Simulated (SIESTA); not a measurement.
# BW (Cmcm) in SIESTA: a series of runs, part 2 of 2

SIESTA 5.4.2. The steps go on from the part before.

### 3 Band structure, PBEsol, non-collinear spin, zero start, spin-orbit coupling

BW.fdf

```
SystemName                      BW
SystemLabel                     BW
NumberOfSpecies                 2
NumberOfAtoms                   4
%block ChemicalSpeciesLabel
  1  74 W
  2   5 B
%endblock ChemicalSpeciesLabel

LatticeConstant                 1.0 Ang
%block LatticeVectors
     1.5809060600    -4.2411156800     0.0000000000
     1.5809060600     4.2411156800     0.0000000000
     0.0000000000     0.0000000000     3.0951265000
%endblock LatticeVectors
AtomicCoordinatesFormat         Fractional
%block AtomicCoordinatesAndAtomicSpecies
     0.1446147700     0.8553852300     0.2500000000  1  W
     0.8553852300     0.1446147700     0.7500000000  1  W
     0.4389781600     0.5610218400     0.2500000000  2  B
     0.5610218400     0.4389781600     0.7500000000  2  B
%endblock AtomicCoordinatesAndAtomicSpecies

%block kgrid.MonkhorstPack
    7   0   0  0.0
    0   7   0  0.0
    0   0   7  0.0
%endblock kgrid.MonkhorstPack
XC.Functional                   GGA
XC.Authors                      PBEsol
PAO.BasisSize                   DZP
PAO.EnergyShift                 0.003 Ry
Mesh.Cutoff                     800 Ry
Spin                            spin-orbit
%block DM.InitSpin
    1   0.000     0.00     0.00
    2   0.000     0.00     0.00
    3   0.000     0.00     0.00
    4   0.000     0.00     0.00
%endblock DM.InitSpin
WriteOrbMom                     true
OccupationFunction              FD
ElectronicTemperature           0.05 eV
MaxSCFIterations                120
SCF.MustConverge                false
SCF.Mixer.Method                Pulay
SCF.Mixer.Weight                0.25
SCF.Mixer.History               8
SCF.DM.Tolerance                5.0e-05
SCF.H.Tolerance                 1.0e-03 eV
WriteForces                     true
Charge.Mulliken                 end
BandLinesScale                  ReciprocalLatticeVectors
%block BandLines
    1    0.000000   0.000000   0.000000  \Gamma
    9    0.284737   0.284737   0.000000  X
    3    0.000000   0.500000   0.000000  S
    8    0.000000   0.500000   0.500000  R
    3    0.284737   0.284737   0.500000  A
    9    0.000000   0.000000   0.500000  Z
    8    0.000000   0.000000   0.000000  \Gamma
    6   -0.500000   0.500000   0.000000  Y
    7   -0.284737   0.715263   0.000000  X1
    8   -0.284737   0.715263   0.500000  A1
    7   -0.500000   0.500000   0.500000  T
    8   -0.500000   0.500000   0.000000  Y
    1    0.000000   0.000000   0.500000  Z
    6   -0.500000   0.500000   0.500000  T
%endblock BandLines
%block PAO.Basis
  W 5
  n=5 0 2
    3.051 0.000
  n=6 0 2
    7.595 0.000
  n=5 1 2
    3.648 0.000
  n=6 1 1
    7.595
  n=5 2 2
    6.628 0.000
%endblock PAO.Basis
```

Potentials or basis: PseudoDojo 0.4 standard (PBEsol files, fully relativistic), DZP (energy shift 0.003 Ry; two zetas on semicore shells).

The run is started by

```bash
$ siesta BW.fdf > BW.out 2>&1
```

BW.out:

```text
Version         : 5.4.2

                           ***********************
                           *  WELCOME TO SIESTA  *
                           ***********************

 NOTE: Siesta V5 introduces some new defaults for basis-set generation
 NOTE: which might lead to slightly different numerical results.
 NOTE: Please see the manual for full details and compatibility measures.

reinit: Reading from file BW.fdf

reinit: -----------------------------------------------------------------------
reinit: System Name: BW
reinit: -----------------------------------------------------------------------
reinit: System Label: BW
reinit: -----------------------------------------------------------------------

NOTE on units for spin output:
{S} is the spin magnetic moment, in units of the Bohr magneton,
assuming a g-factor for the electron spin of exactly 2.
The spin magnetic moment is then numerically equal to the charge inbalance,
in units of electrons, between the spin-up and -down channels.

[... 894 lines left out ...]
    3 11 3Pdz2      0.07978   0.00000      0.000   0.000   0.000
    3 12 3Pdxz      0.04745   0.00000      0.000  -0.000   0.000
    3 13 3Pdx2-y2   0.07336   0.00000     -0.000   0.000   0.000
    3     Total     4.00376   0.00000      0.000   0.000  -0.000

    4  1 2s         1.06813   0.00000     -0.000  -0.000   0.000
    4  2 2s         0.08899   0.00000      0.000  -0.000  -0.000
    4  3 2py        0.43037   0.00000      0.000   0.000  -0.000
    4  4 2pz        0.31614   0.00000      0.000  -0.000   0.000
    4  5 2px        0.50192   0.00000      0.000   0.000   0.000
    4  6 2py        0.39315   0.00000     -0.000  -0.000   0.000
    4  7 2pz        0.45052   0.00000     -0.000   0.000  -0.000
    4  8 2px        0.41318   0.00000     -0.000  -0.000  -0.000
    4  9 3Pdxy      0.05695   0.00000      0.000   0.000   0.000
    4 10 3Pdyz      0.08382   0.00000     -0.000  -0.000  -0.000
    4 11 3Pdz2      0.07978   0.00000     -0.000   0.000   0.000
    4 12 3Pdxz      0.04745   0.00000      0.000  -0.000  -0.000
    4 13 3Pdx2-y2   0.07336   0.00000      0.000  -0.000  -0.000
    4     Total     4.00376   0.00000      0.000  -0.000   0.000

Total              34.00000   0.00000      0.000  -0.000  -0.000

Mulliken Atomic Populations:
Atom #   charge [q] valence [e]           S      Sx [e]      Sy [e]      Sz [e]  Species
     1     1.003759   12.996241    0.000000    0.000000    0.000000   -0.000000  W
     2     1.003759   12.996241    0.000000   -0.000000   -0.000000   -0.000000  W
     3    -1.003759    4.003759    0.000000    0.000000    0.000000   -0.000000  B
     4    -1.003759    4.003759    0.000000    0.000000   -0.000000    0.000000  B
 Total     0.000000                0.000000    0.000000   -0.000000    0.000000

Job completed
```

Hardware: 1 thread of Arm Neoverse V1, shared host.

What came out:

| Property | Result |
| --- | --- |
| Free energy | -4293.3152 eV |
| Pressure | -3.8 GPa |
| Largest force | 0.154 eV/Å |
| Band gap on the k mesh | none (metal or under the smearing width) |
| Net moment | 0.00 μB per cell |

Forces on the atoms (eV/Å):
```
W    0.000 -0.021  0.000
W    0.000  0.021  0.000
B    0.000  0.154  0.000
B    0.000 -0.154  0.000
```

Stress tensor (GPa, compression positive):
```
-4.66  0.00  0.00
 0.00 -2.47  0.00
 0.00  0.00 -4.19
```

Levels at the corners of the path, in eV from the Fermi level:
```tsv
point	band 31	band 32	band 33	band 34	band 35	band 36	band 37	band 38
Γ	-1.42	-1.42	-0.71	-0.71	-0.01	-0.01	1.11	1.11
X	-2.55	-2.55	-1.57	-1.57	-0.66	-0.66	1.42	1.42
S	-2.57	-2.57	-0.72	-0.72	-0.06	-0.06	1.40	1.40
R	-3.25	-3.25	2.15	2.15	2.15	2.15	2.73	2.73
A	-3.01	-3.01	1.51	1.51	1.58	1.58	2.56	2.56
Z	-3.87	-3.87	2.04	2.04	2.04	2.04	2.43	2.43
Γ	-1.42	-1.42	-0.71	-0.71	-0.01	-0.01	1.11	1.11
Y	-0.76	-0.76	-0.34	-0.34	0.71	0.71	1.30	1.30
X1	-2.55	-2.55	-1.57	-1.57	-0.66	-0.66	1.42	1.42
A1	-3.01	-3.01	1.51	1.51	1.58	1.58	2.56	2.56
T	-3.41	-3.41	-1.19	-1.19	-1.19	-1.19	0.08	0.08
Y	-0.76	-0.76	-0.34	-0.34	0.71	0.71	1.30	1.30
Z	-3.87	-3.87	2.04	2.04	2.04	2.04	2.43	2.43
T	-3.41	-3.41	-1.19	-1.19	-1.19	-1.19	0.08	0.08
```

Moments on the atoms (μB; x, y, z):
```
W   0.00 0.00 0.00
W   0.00 0.00 0.00
B   0.00 0.00 0.00
B   0.00 0.00 0.00
```

Caveat: short orbitals over semicore shells can move pressures by several GPa; the basis of atomic orbitals isn't converged, which shifts pressures, moduli and gaps.
